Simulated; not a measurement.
Spin spirals in GdS (Fm-3m)

Geometry: a structure from the Materials Project; nothing is relaxed.

Functional, mesh and filling: PBE, 12×12×12 k mesh, Fermi–Dirac smearing of 0.05 eV. PAW means the program on its default frozen-core files; LAPW is all-electron LAPW. Site moments are integrated in spheres about the atoms, whose radii differ between the methods.

The reference run was typed so:

```yaml
crystal:
  lattice:
    - [0.0, 2.7955983963, 2.7955983963]
    - [2.7955983963, 0.0, 2.7955983963]
    - [2.7955983963, 2.7955983963, 0.0]
  atoms:
    - { symbol: Gd, position: [0.0, 0.0, 0.0], spin: 6.8, spin_axis: [1.0, 0.0, 0.0] }
    - { symbol: S, position: [0.5, 0.5, 0.5] }
magnetization:
  noncollinear: true
  spin_spiral: { q: [0.0, 0.0, 0.0] }
kpoints:
  mp_grid: { grid: [12, 12, 12] }
scf:
  occupations: { method: fermi_dirac, width: 0.05 }
hamiltonian:
  xc: pbe
  pseudopotentials: { kind: paw }
output:
  eigenvalues: false
```

Command: `dft run input.yaml --threads 2 --pin off --max-ram 5120MiB --backend cpu --events-out ev --progress --plain --runs-dir out`

The input for «spiral at 0.333 of the way from Γ to L» by LAPW differs from it in these lines, output keys apart:

```diff
-  spin_spiral: { q: [0.0, 0.0, 0.0] }
+  spin_spiral: { q: [0.1666666667, 0.1666666667, 0.1666666667] }
-  pseudopotentials: { kind: paw }
+  pseudopotentials: { kind: all_electron, lapw: { basis_error: 0.001 } }
```

Flat spirals without spin–orbit coupling: moments start in the xy plane and turn about z by q·R from cell to cell, and their directions inside a cell are free. q runs from Γ to L = (0.500, 0.500, 0.500) in reciprocal cell vectors. Energies count from each method's run at q = 0. Each q is a vector of the k mesh, and the mesh is shifted by q/2 where needed, so that both spin components are sampled on the same points as at q = 0. In the program a GGA is taken by the program's default for non-collinear spins.

```csv
fraction of Γ–L,q (1/Å),ΔF PAW (meV/cell),ΔF LAPW (meV/cell),"largest moment, PAW (μB)"
0.000,0.000,0.0,0.0,6.77
0.167,0.162,-2.2,-2.2,6.77
0.333,0.324,-3.8,-3.8,6.78
0.500,0.487,?,–,6.79
0.667,0.649,-14.4,–,6.81
0.833,0.811,?,–,6.83
1.000,0.973,-34.9,–,6.84
```

Give the missing entry: row "0.500", column "ΔF PAW (meV/cell)".

-7.3.

Fill in "ΔF PAW (meV/cell)" for the row "0.833".

-26.6.

The lowest point lies at 1.000 of the way, 34.9 meV/cell under q = 0, so the antiferromagnetic state at the zone boundary wins along this line.

A further pair of PAW runs: cone of 15 degrees at 0.167 of the way from Γ to L (directions held, energy taken at the target), against the same at q = 0. What is the energy difference?

-0.2 meV/cell, with a largest moment of 6.77 μB.

Without U a semilocal functional puts the f levels too near the Fermi level, which can change moments and the order of magnetic states; site and cell moments are spin moments. Spin–orbit coupling is left out although heavy atoms are present. In at least one run the program's final test of stability wasn't made or came to no verdict. With open f shells a run can end in a state that isn't the lowest. These are results for the start and cell typed. The real compound can order otherwise, in a larger cell, or not at all, since semilocal functionals without spin fluctuations often overstate magnetism; near a collapse of the moment, mesh and smearing move it by tens of per cent.

Time and hardware: 12 timed runs behind this (inputs of 2 atoms) needed 24 s to 5.9 min of wall time each (median 51 s), on 2 threads of Intel Xeon 6975P-C (Granite Rapids). The hosts were shared, so the times are rough. The program was a development build.
